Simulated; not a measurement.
I need a convergence test of the plane-wave cutoff of Pd₃Au, space group Pm-3m. Use the program's Python interface. Use (first run): LDA, PAW, cutoff 250 eV, 5×5×5 k-points, Fermi-Dirac smearing of 0.02 eV. The script varies cutoff (eV): 250, 300, 350, 400.

The script reads `POSCAR_pd3au`:
```text
Pd3Au
1.0
   3.96767809    0.00000000    0.00000000
   0.00000000    3.96767809    0.00000000
   0.00000000    0.00000000    3.96767809
Pd Au
3 1
Direct
   0.50000000    0.50000000    0.00000000
   0.50000000    0.00000000    0.50000000
   0.00000000    0.50000000    0.50000000
   0.00000000    0.00000000    0.00000000
```

`ecut.py`
```python
import dft as az
from ase.io import read
import pandas as pd

N_EMPTY = 8
FUNCTIONAL = "lda"
MESH = (5, 5, 5)

atoms = read("POSCAR_pd3au", format="vasp")
pd3au = az.Crystal.from_ase(atoms)

model = pd3au.calculation()
model = model.scf(extra_bands=N_EMPTY)
model = model.functional(FUNCTIONAL).kpoints(*MESH, center="gamma")
model = model.occupations(az.OccupationsMethod.FERMI_DIRAC, width=20 * az.meV)

rows = []
for value in [250, 300, 350, 400]:
    r = model.basis(value).run().report
    rows.append((value, r["free_energy_ev"] / len(r["lattice"]["sites"]), r["n_iterations"], r["n_pw"]))

table = pd.DataFrame(rows, columns=["cutoff (eV)", "F/atom (eV)", "iterations", "plane waves"])
print(table.round(5).to_string(index=False))

for row in rows[:-1]:
    shift = 1000 * (row[1] - rows[-1][1])
    print(f"{row[0]}: {shift:+.2f} meV/atom" + ("  (within 5 meV)" if abs(shift) < 5 else ""))
```

```console
$ python ecut.py
DeckWarning: basis.ecutwfc = 250 eV is below the records' recommended 420 eV, and the density's cutoff is lower with it unless basis.ecutrho_ratio is high enough to keep the records' density cutoff: compare with a run at a higher cutoff
DeckWarning: basis.ecutwfc = 300 eV is below the records' recommended 420 eV, and the density's cutoff is lower with it unless basis.ecutrho_ratio is high enough to keep the records' density cutoff: compare with a run at a higher cutoff
DeckWarning: basis.ecutwfc = 350 eV is below the records' recommended 420 eV, and the density's cutoff is lower with it unless basis.ecutrho_ratio is high enough to keep the records' density cutoff: compare with a run at a higher cutoff
DeckWarning: basis.ecutwfc = 400 eV is below the records' recommended 420 eV, and the density's cutoff is lower with it unless basis.ecutrho_ratio is high enough to keep the records' density cutoff: compare with a run at a higher cutoff
 cutoff (eV)  F/atom (eV)  iterations  plane waves
         250  -8348.00310           7          587
         300  -8349.50671           6          739
         350  -8349.68283           6          925
         400  -8349.69504           6         1141
250: +1691.95 meV/atom
300: +188.33 meV/atom
350: +12.21 meV/atom
```
(Warnings from the package without file and line.)

Notes:
- Spin is left out of this run.
- For a metal this k-point mesh is coarse: on a finer one energies can move by several to tens of meV an atom and pressures by half a GPa or more, differences at one mesh by less.
- Spin-orbit coupling, which matters for elements this heavy, is left out.
- This cell is a computed structure, which may not be the phase found in nature.
- Shifts are counted from the last row, which is itself no proven limit.
- It ran for 5.3 s on 1 thread of Arm Neoverse V1, with other jobs on the host, peak memory 0.45 GiB.
